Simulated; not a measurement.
# ScAl (P1): convergence with smearing width

Aim: find how far smearing width must go before the results for ScAl settle, at PBEsol. This setting moves, with any that are tied to it; all else stays.

Everything below comes from runs of the program. Logs are shortened: lines on timing, memory, paths and dates and some standing lists are left out, and cuts for length are marked.

## (1) The cell of the first run

The typed cell holds 4 atoms: a = 5.678 Å, b = 5.678 Å, c = 3.771 Å, α = 90.00°, β = 90.00°, γ = 135.21°.

The cell comes from a database or a generator and needn't be the stable form of this composition.

The cell isn't the ideal one: atoms moved at random, drawn with an rms of 0.05 Å.

## (2) With smearing width 0.3 eV

input.yaml reads:

```yaml
crystal:
  lattice:
    - [2.163399, -5.250219, 0.0]
    - [2.163399, 5.250219, 0.0]
    - [0.0, 0.0, 3.771292]
  atoms:
    - { symbol: Sc, position: [0.129832, 0.856648, 0.248294] }
    - { symbol: Sc, position: [0.872993, 0.137623, 0.753767] }
    - { symbol: Al, position: [0.406375, 0.573359, 0.243373] }
    - { symbol: Al, position: [0.58814, 0.416235, 0.744679] }
hamiltonian:
  xc: pbesol
  pseudopotentials: { kind: paw }
kpoints:
  mp_grid: { grid: [5, 5, 5] }
scf:
  occupations: { method: cold, width: 0.3 }
output:
  forces: true
  stress: true
  eigenvalues: true
```

Potentials or basis: built-in PAW.

The run is started by

```sh
dft run input.yaml --threads 2 --pin off --max-ram 5632MiB --backend cpu --events-out ev --progress --plain --runs-dir out
```

Log:

```text
Warning: RAYON_NUM_THREADS=2 ignored (pool sized by the plan → 2); use --threads N
Engine: dft, aarch64-unknown-linux-gnu
Pseudopotentials: kind: paw
Pseudopotential: Sc, paw, valence charge 11, recommended cutoff 420 eV (normal), Sc.paw
Pseudopotential: Al, paw, valence charge 3, recommended cutoff 420 eV (normal), Al.paw
Functional definition: PBEsol
  exchange = pbesol_x
  correlation = pbesol_c
Crystal: 4 atoms, lattice volume = 85.671 Å³
Basis set: ecut = 420 eV, 1691 PW (Γ), exchange–correlation on 80×80×54 points (8 copies of the dense FFT grid, shifted against one another)
Bands: 18, of which v1, the nominal top of the filled ones, is band 14 counted from 1 (13 counted from 0)
Symmetry: 1 space group operations
Space group: P1 (ITA 1), of the structure as read, at distance tolerance 4.4e-5 Å
k-points: 63 of 125 (time reversal used)
Non-local potential: Sc, projectors of the file, l = 0: 3, l = 1: 2, l = 2: 3, l = 3: 1
Non-local potential: Al, projectors of the file, l = 0: 2, l = 1: 2, l = 2: 1
PAW form: soft (Blöchl's): semilocal exchange-correlation on the pseudo side does not see the compensation charge
PAW frozen core: Sc, regenerated for the run's functional, and the local potential with it (the file was generated under x = pbe(κ = 0.804, μ = 0.2195149727645171), c = pbe(β = 0.06672455060314922))
PAW frozen core: Al, regenerated for the run's functional, and the local potential with it (the file was generated under x = pbe(κ = 0.804, μ = 0.2195149727645171), c = pbe(β = 0.06672455060314922))
PAW one-centre angular grid: Sc, 590 points (default); XC on 64 Gauss nodes
PAW one-centre angular grid: Al, 110 points (default); XC on 64 Gauss nodes
Initial density: superposition of atomic densities (neutral atoms: chi_scale 0, normalization atom), corrected by the library's trained network
Initial wavefunctions: pseudopotential atomic-orbital guess
Functional: x = pbesol(κ = 0.804, μ = 0.12345679012345678), c = pbesol(β = 0.046)
SCF iter   1: F=—  HF=-5273.115768 eV  |F-HF|=—  |Δ(HF+E_count)|=         —  Δρ=3.48e-3  dr2=9.03e-3  ethr=1.77e-3  ⟨swp⟩=5.2  Hψ=5474  notcnv=0
preconditioner: auto → Kerker (q_TF=auto, 2.264 Å⁻¹)  [metal: Δε(μ)=0.033 eV  Ē_g=3.769 eV  σ=0.300 eV  W_gap=0.07  n_scr=12 (ndim 8)  ℏωp=13.9 eV  f_vac=0.000  D(μ)=2.98/eV (n_scr^D=26)]
SCF iter   2: F=—  HF=-5273.113098 eV  |F-HF|=—  |Δ(HF+E_count)|=   2.67e-3  S|Δr|=    0.00e0  Δρ=1.62e-3  dr2=2.35e-3  ethr=3.22e-5  ⟨swp⟩=2.4  Hψ=2537  notcnv=0
SCF iter   3: F=—  HF=-5273.112572 eV  |F-HF|=—  |Δ(HF+E_count)|=   5.26e-4  S|Δr|=    0.00e0  Δρ=4.75e-4  dr2=2.87e-4  ethr=8.38e-6  ⟨swp⟩=2.7  Hψ=1758  notcnv=0
SCF iter   4: F=—  HF=-5273.112508 eV  |F-HF|=—  |Δ(HF+E_count)|=   6.44e-5  S|Δr|=    0.00e0  Δρ=5.45e-5  dr2=3.61e-6  ethr=1.02e-6  ⟨swp⟩=2.0  Hψ=1495  notcnv=0
SCF iter   5: F=—  HF=-5273.112516 eV  |F-HF|=—  |Δ(HF+E_count)|=   7.53e-6  S|Δr|=    0.00e0  Δρ=1.62e-5  dr2=2.14e-7  ethr=1.29e-8  ⟨swp⟩=2.0  Hψ=1510  notcnv=0
SCF iter   6: F=-5273.112515 eV  HF=-5273.112515 eV  |F-HF|=8.26e-9  |Δ(HF+E_count)|=   4.60e-8  S|Δr|=    0.00e0  Δρ=3.97e-6  dr2=1.46e-8  ethr=3.57e-10  ⟨swp⟩=4.9  Hψ=4195  notcnv=0
SCF 1 converged in 6 iterations: F = -5273.112515 eV  dr2 = 1.46e-8
SCF converged after 6 iterations
Stability not checked: this state was not tested for a lower state beside it, because cold or Methfessel-Paxton smearing, or corrected tetrahedra, fill the levels in a way that the test cannot read (fill_not_monotonic; see scf.lower_state_search)
Free energy (F): -5273.112515 eV
Harris-Foulkes:  -5273.112515 eV  (|F-HF|=8.26e-9)
Internal energy: -5273.146565 eV  (E = F + TS)
E sigma→0 (E₀):  -5273.123865 eV
Entropy (-TS):   0.034049 eV (8.512 meV/atom)
Fermi energy:    7.698311 eV
--- Per-component energies (eV) ---
  E_band       = -346.321509
  E_kinetic    = 563.967602
  E_local      = -1921.916370  (includes V_loc(G=0)·N_el)
  E_nonlocal   = 188.735550
  E_hartree    = 687.647284
  E_xc         = -284.187794
  E_vxc        = -313.607940  (∫ρ·V_xc dr)
  E_paw        = -2773.556475  (= ΣΔE_a)
  E_vpaw       = -238.795595  (= ΣTr[D̂ρ^β])
  E_aug_tail   = 0.000014  (compensation charges beyond the density's cutoff)
  E_ewald      = -1734.132703
  E_core_change = 0.296328  (= ΣΔE_core)
  E_smearing   = 0.034049  (= −TS)
  E_closure    = -0.000000  (closes the sum)
  Σ components = -5273.112515   (vs F -5273.112515, Δ=0.00e0)
--- Forces (eV/Å), atoms counted from 1 ---
  atom   1  Sc     0.17886284    -0.04444545    -0.03750756
  atom   2  Sc    -0.33071051     0.11051451    -0.16641110
  atom   3  Al     0.30658581     0.05774741     0.15809536
  atom   4  Al    -0.15473580    -0.12381572     0.04582512
  max |Σ_I F_I| component: 2.34e-6 eV/Å
--- Stress (GPa, compression-positive) ---
       -1.530268      -0.594495       0.070764
       -0.594495      -1.438276      -0.099026
        0.070764      -0.099026      -3.174124
  P = ⅓ Tr σ = -2.0476 GPa (-20.476 kbar)
--- Band table (eV; the first three rows and the last of 63) ---
  k-point 0: bands = ["-41.5431", "-41.5231", "-20.3098", "-20.2682", "-20.2558", "-20.2355", "-20.1819", "-20.1761", "-0.0947", "4.3273", "5.9180", "6.9840", "7.4225", "8.0328", "8.5712", "8.7530", "9.6122", "9.6596"]
  k-point 1: bands = ["-41.5403", "-41.5237", "-20.2971", "-20.2655", "-20.2550", "-20.2498", "-20.2036", "-20.1855", "0.3360", "4.5978", "6.1574", "6.1917", "6.9787", "7.9465", "8.1016", "8.4551", "9.5936", "9.8012"]
  k-point 2: bands = ["-41.5348", "-41.5258", "-20.2741", "-20.2695", "-20.2601", "-20.2533", "-20.2343", "-20.2119", "1.5787", "3.4652", "6.0060", "6.8392", "7.0090", "7.2843", "7.3844", "7.7586", "10.0886", "10.3152"]
  k-point 62: bands = ["-41.5379", "-41.5258", "-20.2925", "-20.2814", "-20.2547", "-20.2405", "-20.2116", "-20.1841", "0.8974", "3.7096", "6.0162", "6.1923", "7.2232", "7.5411", "8.1231", "8.7980", "9.1657", "9.7983"]
```

It took 3.9 s on 2 threads of Arm Neoverse V2, shared host; peak memory 0.35 GiB.

Results:

```
Free energy            : -5273.1125 eV
Pressure               : -2.0 GPa
Largest force          : 0.386 eV/Å
Band gap on the k mesh : none (metal or under the smearing width)
```

## (3) With smearing width 0.2 eV

input.yaml, as its differences from that of step 2:

```diff
@@ -16,3 +16,3 @@
 scf:
-  occupations: { method: cold, width: 0.3 }
+  occupations: { method: cold, width: 0.2 }
 output:
```

Potentials or basis: built-in PAW.

The run is started by

```sh
dft run input.yaml --threads 2 --pin off --max-ram 5632MiB --backend cpu --events-out ev --progress --plain --runs-dir out
```

Wall time 3.8 s (2 threads of Arm Neoverse V2, shared host); peak memory 0.35 GiB.

Results:

| Quantity | Value |
| --- | --- |
| Free energy | -5273.1230 eV |
| Pressure | -2.1 GPa |
| Largest force | 0.398 eV/Å |
| Band gap on the k mesh | none (metal or under the smearing width) |

## (4) With smearing width 0.15 eV

input.yaml, as its differences from that of step 3:

```diff
@@ -16,3 +16,3 @@
 scf:
-  occupations: { method: cold, width: 0.2 }
+  occupations: { method: cold, width: 0.15 }
 output:
```

The run is started by

```sh
dft run input.yaml --threads 2 --pin off --max-ram 5632MiB --backend cpu --events-out ev --progress --plain --runs-dir out
```

Wall time 3.8 s (2 threads of Arm Neoverse V2, shared host); peak memory 0.35 GiB.

What came out:

```
Free energy            : -5273.1259 eV
Pressure               : -2.1 GPa
Largest force          : 0.398 eV/Å
Band gap on the k mesh : none (metal or under the smearing width)
```

## (5) With smearing width 0.1 eV

input.yaml, as its differences from that of step 4:

```diff
@@ -16,3 +16,3 @@
 scf:
-  occupations: { method: cold, width: 0.15 }
+  occupations: { method: cold, width: 0.1 }
 output:
```

The run is started by

```sh
dft run input.yaml --threads 2 --pin off --max-ram 5632MiB --backend cpu --events-out ev --progress --plain --runs-dir out
```

It took 3.8 s on 2 threads of Arm Neoverse V2, shared host; peak memory 0.35 GiB.

Results:

```
Free energy            : -5273.1260 eV
Pressure               : -2.1 GPa
Largest force          : 0.397 eV/Å
Band gap on the k mesh : none (metal or under the smearing width)
```

## (6) With smearing width 0.05 eV

input.yaml, as its differences from that of step 5:

```diff
@@ -16,3 +16,3 @@
 scf:
-  occupations: { method: cold, width: 0.1 }
+  occupations: { method: cold, width: 0.05 }
 output:
```

Potentials or basis: built-in PAW.

The run is started by

```sh
dft run input.yaml --threads 2 --pin off --max-ram 5632MiB --backend cpu --events-out ev --progress --plain --runs-dir out
```

It took 3.8 s on 2 threads of Arm Neoverse V2, shared host; peak memory 0.35 GiB.

The run converged. Its results:

- Free energy: -5273.1255 eV
- Pressure: -2.1 GPa
- Largest force: 0.397 eV/Å
- Band gap on the k mesh: none (metal or under the smearing width)

## (7) With smearing width 0.025 eV

input.yaml, as its differences from that of step 6:

```diff
@@ -16,3 +16,3 @@
 scf:
-  occupations: { method: cold, width: 0.05 }
+  occupations: { method: cold, width: 0.025 }
 output:
```

The run is started by

```sh
dft run input.yaml --threads 2 --pin off --max-ram 5632MiB --backend cpu --events-out ev --progress --plain --runs-dir out
```

Run time: 4.1 s. Hardware: 2 threads of Arm Neoverse V2, shared host; peak memory 0.35 GiB.

It converged, with:

```
Free energy            : -5273.1259 eV
Pressure               : -2.1 GPa
Largest force          : 0.400 eV/Å
Band gap on the k mesh : none (metal or under the smearing width)
```

## (8) With smearing width 0.01 eV

input.yaml, as its differences from that of step 7:

```diff
@@ -16,3 +16,3 @@
 scf:
-  occupations: { method: cold, width: 0.025 }
+  occupations: { method: cold, width: 0.01 }
 output:
```

The run is started by

```sh
dft run input.yaml --threads 2 --pin off --max-ram 5632MiB --backend cpu --events-out ev --progress --plain --runs-dir out
```

Wall time 4.2 s (2 threads of Arm Neoverse V2, shared host); peak memory 0.36 GiB.

Results (log left out):

```yaml
Free_energy: -5273.1258 eV
Pressure: -2.1 GPa
Largest_force: 0.402 eV/Å
Band_gap_on_the_k_mesh: none (metal or under the smearing width)
```

## (9) With smearing width 0.005 eV

input.yaml, as its differences from that of step 8:

```diff
@@ -16,3 +16,3 @@
 scf:
-  occupations: { method: cold, width: 0.01 }
+  occupations: { method: cold, width: 0.005 }
 output:
```

Potentials or basis: built-in PAW.

The run is started by

```sh
dft run input.yaml --threads 2 --pin off --max-ram 5632MiB --backend cpu --events-out ev --progress --plain --runs-dir out
```

Run time: 4.2 s. Hardware: 2 threads of Arm Neoverse V2, shared host; peak memory 0.35 GiB.

The run converged. Its results:

```
Free energy            : -5273.1258 eV
Pressure               : -2.1 GPa
Largest force          : 0.402 eV/Å
Band gap on the k mesh : none (metal or under the smearing width)
```

## (10) The series at a glance

| smearing width | energy less the tightest run, at zero smearing (meV/atom) | pressure (GPa) | largest force (eV/Å) | SCF cycles | CPU time (s) | peak memory (GiB) |
| --- | --- | --- | --- | --- | --- | --- |
| 0.3 eV | 0.48 | -2.05 | 0.386 | 6 | 7.7 | 0.35 |
| 0.2 eV | -0.69 | -2.08 | 0.398 | 6 | 7.5 | 0.35 |
| 0.15 eV | -0.41 | -2.08 | 0.398 | 6 | 7.5 | 0.35 |
| 0.1 eV | 0.09 | -2.08 | 0.397 | 6 | 7.5 | 0.35 |
| 0.05 eV | 0.02 | -2.09 | 0.397 | 6 | 7.5 | 0.35 |
| 0.025 eV | -0.03 | -2.10 | 0.400 | 7 | 8.1 | 0.35 |
| 0.01 eV | 0.00 | -2.10 | 0.402 | 7 | 8.1 | 0.36 |
| 0.005 eV | 0.00 | -2.10 | 0.402 | 7 | 8.2 | 0.35 |

Against the tightest run, the energy stays within 1 meV/atom from 0.3 eV on; the pressure stays within 0.1 GPa from 0.3 eV on; the largest force stays within 0.005 eV/Å from 0.2 eV on. Narrower smearing needs a denser k mesh, so at a fixed mesh the narrowest width isn't the most accurate. The tightest run that finished is the yardstick and may itself not be fully converged.

Caveats: the PAW data sets come from PBE, with cores solved anew for the run's functional, which leaves a small shift of forces and pressure.
